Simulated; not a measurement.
# Calculated gradients around a point defect for AgBr with Na replacing Ag

Defect: Na replacing Ag, neutral cell, 54 atoms; a supercell of AgBr (rock salt type, Fm-3m) built from a Materials Project structure (computed, not necessarily an observed phase), with all atoms left at the host's positions.

Space group Fm-3m (No. 225); a = 17.3530 Å.

```
site  Wyckoff  site symmetry       x       y       z
  Na       4a           m-3m  0.0000  0.0000  0.0000
 Ag2      48h           m.m2  0.1667  0.1667  0.0000
 Ag5      32f            .3m  0.3333  0.1667  0.1667
Ag15      24e           4m.m  0.5000  0.5000  0.3333
Br28      32f            .3m  0.1667  0.1667  0.1667
Br30      24e           4m.m  0.5000  0.5000  0.1667
Br32      48i           m.m2  0.5000  0.3333  0.3333
Br41       4b           m-3m  0.5000  0.5000  0.5000
```

One atom of each set is listed; the run and its k-mesh use a cell of 54 atoms with edges of 12.27, 12.27, 12.27 Å.

Level of theory: DFT, PBE, plane waves and PAW, scalar-relativistic, 420 eV cutoff, Γ-centred 2×2×2 k-points, Fermi–Dirac smearing 0.01 eV.

V_zz is the principal component of the electric field gradient with the largest magnitude, η = (V_xx − V_yy)/V_zz and C_Q = eQV_zz/h.

Moments used: Q(23Na) = 104.0 mb; Q(79Br) = 308.7 mb. A dash for C_Q marks nuclei without such a moment.

Task: What gradients do the nuclei at and around the defect feel?

Result: The run is not spin-polarised.

| site | atoms alike | distance (Å) | to the next image (Å) | V_zz (10²¹ V/m²) | η | C_Q (MHz) |
| --- | --- | --- | --- | --- | --- | --- |
| Na | 1 | 0.00 | 12.27 | 0.00 | – | 0 |
| Br30 | 6 | 2.89 | 10.43 | -6.61 | 0.00 | -49.3 |
| Ag2 | 12 | 4.09 | 8.18 | -0.014 | 0.13 | – |
| Br28 | 8 | 5.01 | 8.68 | 0.030 | 0.00 | 0.227 |
| Ag15 | 6 | 5.78 | 9.15 | -0.16 | 0.00 | – |
| Br32 | 12 | 6.47 | 6.47 | -0.091 | 0.12 | -0.677 |
| Ag5 | 8 | 7.08 | 7.08 | <0.005 | – | – |
| Br41 | 1 | 8.68 | 8.68 | 0.00 | – | 0 |

In the pure host every site is cubic and has no gradient, so all of these come from the defect and its images; values under about 0.05 can also be numerical noise.

The impurity has 6 Br at 2.89 Å.

The defect repeats with the cell of 54 atoms, so it feels its images. Br32, Ag5 and Br41 lie about as near to a second image as to the first, so V_zz and η there (zeros too) aren't those beside a lone defect. Without spin–orbit coupling (the program notes it for Ag) the gradients can shift by some per cent, and by up to a factor of two as the program warns. With a gap of 0.7 eV on this mesh, small gradients can still move by 0.1 × 10²¹ V/m² or more as the k-mesh gets denser. The neighbours have not yet relaxed around the defect (largest force 0.15 eV/Å), so a real crystal will differ.

Timing: the run behind this (54 atoms in its input) needed 35 s of wall time on 4 threads of Intel Xeon Platinum 8375C (Ice Lake). Command: `dft run input.yaml --threads 4 --pin off --max-ram 8192MiB --backend cpu --events-out ev --progress --plain --runs-dir out`. The machine was shared, and the program was a development build.
